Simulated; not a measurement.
# TiB: pressure against volume

An exercise on one series of results from a longer session: the logs are not shown, and one member is left open.

Program: an electronic-structure code. Level of theory: DFT PBE, scalar-relativistic. These are calculated values, not measurements.

## The structure to begin with

Symmetry: F-43m, No. 216, cubic system. The conventional cell has a = 4.202 Å, b = 4.202 Å, c = 4.202 Å, α = 90.00°, β = 90.00°, γ = 90.00°. Ti (site symmetry -43m) has 4 B at 1.82 Å as nearest neighbours. B (site symmetry -43m) has 4 Ti at 1.82 Å as nearest neighbours.

Coordinates:

```cif
data_structure
_symmetry_space_group_name_H-M 'F-43m'
_symmetry_Int_Tables_number 216
_cell_length_a 4.2020
_cell_length_b 4.2020
_cell_length_c 4.2020
_cell_angle_alpha 90.000
_cell_angle_beta 90.000
_cell_angle_gamma 90.000
_cell_volume 74.19
loop_
_atom_site_label
_atom_site_type_symbol
_atom_site_symmetry_multiplicity
_atom_site_Wyckoff_symbol
_atom_site_fract_x
_atom_site_fract_y
_atom_site_fract_z
_atom_site_occupancy
Ti1 Ti 4 c 0.25000 0.25000 0.25000 1
B1 B 4 a 0.00000 0.00000 0.00000 1
```

The file gives the conventional cell by its symmetry; the runs use the cell typed in the input.

The cell comes from a crystallographic database entry that wasn't checked; take it as a given geometry, which may be far from equilibrium.

Atoms are numbered in the order of the input: Ti1, B2.

Set-up of the first run:

The input, input.yaml:

```yaml
crystal:
  lattice:
    - [0.0, 2.0584752629, 2.0584752629]
    - [2.0584752629, 0.0, 2.0584752629]
    - [2.0584752629, 2.0584752629, 0.0]
  atoms:
    - { symbol: Ti, position: [0.75, 0.75, 0.75] }
    - { symbol: B, position: [0.0, 0.0, 0.0] }
kpoints:
  mp_grid: { grid: [17, 17, 17] }
scf:
  occupations: { method: fermi_dirac, width: 0.03 }
hamiltonian:
  xc: pbe
  pseudopotentials: { kind: all_electron, lapw: { basis_error: 0.001 } }
output:
  forces: true
  stress: true
  eigenvalues: true
```

Among the steps run: Volume × 0.9405, LAPW; Volume × 0.9405, PAW; Volume × 0.9405, crystal datasets; Volume × 0.97, LAPW; Volume × 0.97, PAW; Volume × 1.03, LAPW; Volume × 1.03, PAW; Volume × 1.06, LAPW; Volume × 1.06, PAW; Volume × 1.06, crystal datasets.

One of the session's tables, all rows but one given; the rest of the session is left out.

```
          method  volume (Å³/atom)  pressure (GPa)
            LAPW             8.722          148.87
            LAPW             8.996          133.71
            LAPW             9.274          119.82
            LAPW             9.552          107.30
            LAPW             9.831           96.00
             PAW             8.722          148.88
             PAW             8.996          133.71
             PAW             9.274          119.83
             PAW             9.552               ?
             PAW             9.831           96.02
crystal datasets             8.722          148.88
crystal datasets             9.274          119.82
crystal datasets             9.831           96.00
```

Estimate the missing values for PAW, 9.552.

As computed: pressure (GPa): 107.31. In the column «pressure (GPa)» it lies between LAPW, 9.552 (107.30) and LAPW, 9.274 (119.82).

To keep in mind: Warnings in the runs' records: crystal datasets made.

Run times: 13 timed runs behind this (inputs of 2 atoms) took 3.6 to 31 s of wall time each (median 17 s), on one thread (processor not recorded). The program was a development build.
